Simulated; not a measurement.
FePt₃: a faulty run and its cure

The input below was meant for crystalline FePt₃, with PBE, plane waves and PAW.

```yaml
crystal:
  lattice:
    - [3.864, 0.0, 0.0]
    - [0.0, 3.864, 0.0]
    - [0.0, 0.0, 3.864]
  atoms:
    - { symbol: Fe, position: [0.0, 0.0, 0.0] }
    - { symbol: Pt, position: [0.0, 0.5, 0.5] }
    - { symbol: Pt, position: [0.5, 0.0, 0.5] }
    - { symbol: Pt, position: [0.5, 0.5, 0.0] }
basis:
  ecutwfc: 420
kpoints:
  mp_grid: { grid: [12, 12, 12] }
hamiltonian:
  xc: pbe
scf:
  occupations: { method: gaussian, width: 0.1 }
  max_iter: 81
output:
  forces: true
  stress: true
  eigenvalues: true
magnetization:
  spin_polarized: true
  initial_magnetization: 8.0
  spin_locking: { lock_magnetization: hard }
```

Command:

```bash
dft run input.yaml --threads 1 --pin off --max-ram 2560MiB --backend cpu --events-out ev --progress --plain --runs-dir out
```

From the log (HF is the Harris–Foulkes energy, dr2 the density residual in eV):

```text
Symmetry: 48 space group operations
Space group: Pm-3m (ITA 221), of the structure as read, at distance tolerance 3.9e-5 Å
k-points: 84 of 1728
Initial density: superposition of atomic densities
Starting moments: Σ|m| = 8 μB on 4 of 4 sites
SCF iter   1: HF=-42046.878822 eV  Δρ=1.21e-1 (↑9.72e-2 ↓1.21e-1) dr2=4.04e0  dr2_m=5.50e0  M=8.000 μB ∫|m|=8.000 μB
spin=Collinear: Kerker preconditioning applied to the charge; magnetization (m = ρ↑ − ρ↓) channel mixes plain (no charge-response kernel on spin).
SCF iter   2: HF=-42046.706326 eV  Δρ=8.47e-2 (↑7.23e-2 ↓8.47e-2) dr2=2.29e0  dr2_m=2.81e0  M=8.000 μB ∫|m|=8.000 μB
SCF iter   3: HF=-42046.690774 eV  Δρ=1.17e-2 (↑9.41e-3 ↓1.17e-2) dr2=1.17e-1  dr2_m=6.52e-3  M=8.000 μB ∫|m|=8.000 μB
SCF iter   4: HF=-42046.682847 eV  Δρ=4.63e-3 (↑4.63e-3 ↓3.49e-3) dr2=1.82e-2  dr2_m=2.54e-3  M=8.000 μB ∫|m|=8.000 μB
   ...
SCF iter   9: HF=-42046.690781 eV  Δρ=1.22e-5 (↑1.12e-5 ↓1.22e-5) dr2=2.84e-7  dr2_m=6.17e-9  M=8.000 μB ∫|m|=8.000 μB
SCF iter  10: HF=-42046.690781 eV  Δρ=9.69e-6 (↑2.39e-6 ↓9.69e-6) dr2=8.77e-8  dr2_m=1.05e-8  M=8.000 μB ∫|m|=8.000 μB
SCF iter  11: F=-42046.690781 eV  HF=-42046.690781 eV  Δρ=3.99e-6 (↑8.74e-7 ↓3.99e-6) dr2=1.68e-8  dr2_m=1.39e-9  M=8.000 μB ∫|m|=8.000 μB
SCF 1 converged in 11 iterations: F = -42046.690781 eV  dr2 = 1.68e-8
SCF converged after 11 iterations
Stability checked in part: among states of this total moment the steps that led to this state did not find it unstable. No probe was made; neither looks for a lower state of another moment (fixed_total_moment; see scf.lower_state_search)
Magnetization: 8.0000 μB (39.0000 up, 31.0000 down)
Absolute magnetization: 8.0000 μB (∫|ρ↑−ρ↓|, with the PAW one-centre terms)
Per-site moments (μB) at R_I (Å): [(3.8074, 1.1270), (1.2258, 1.1270), (1.2258, 1.1270), (1.2258, 1.1270)]
Free energy (F): -42046.690781 eV
E sigma→0 (E₀):  -42046.683407 eV
Entropy (-TS):   -0.014748 eV (-3.687 meV/atom)
Fermi energy:    23.252765 (↑ 25.306229, ↓ 21.199301) eV
--- Forces (eV/Å), atoms counted from 1 ---
  atom   1  Fe    -0.00000000     0.00000000     0.00000000
  atom   2  Pt     0.00000000     0.00000000    -0.00000000
  atom   3  Pt     0.00000000    -0.00000000    -0.00000000
  atom   4  Pt     0.00000000    -0.00000000     0.00000000
--- Stress (GPa, compression-positive) ---
       25.187354       0.000000       0.000000
       -0.000000      25.187354       0.000000
       -0.000000       0.000000      25.187354
  P = ⅓ Tr σ = 25.1874 GPa (251.874 kbar)
```

Question: The run converged, but its numbers aren't those of the intended crystal and state. Why?

Answer: The fault is a total moment locked at a wrong value. The lock holds the cell at a moment that isn't its own. The cure is the lock released.

Fix (which also takes the iteration limit of the reference run):

```diff
 crystal:
   atoms:
-    - { symbol: Fe, position: [0.0, 0.0, 0.0] }
-    - { symbol: Pt, position: [0.0, 0.5, 0.5] }
-    - { symbol: Pt, position: [0.5, 0.0, 0.5] }
-    - { symbol: Pt, position: [0.5, 0.5, 0.0] }
+    - { symbol: Fe, position: [0.0, 0.0, 0.0], spin: 3.64 }
+    - { symbol: Pt, position: [0.0, 0.5, 0.5], spin: 0.47 }
+    - { symbol: Pt, position: [0.5, 0.0, 0.5], spin: 0.47 }
+    - { symbol: Pt, position: [0.5, 0.5, 0.0], spin: 0.47 }
 scf:
-  max_iter: 81
 magnetization:
-  initial_magnetization: 8.0
-  spin_locking: { lock_magnetization: hard }
```

The mended run converges, with a pressure of 9.20 GPa, no gap, site moments (μB) Fe +3.27, Pt +0.38 (×3). The faulty run's energy lay 892 meV per atom higher.

Time of the mended run: 36 s on 1 thread of Intel(R) Xeon(R) Processor @ 2.70GHz (shared host), peak memory 0.61 GiB.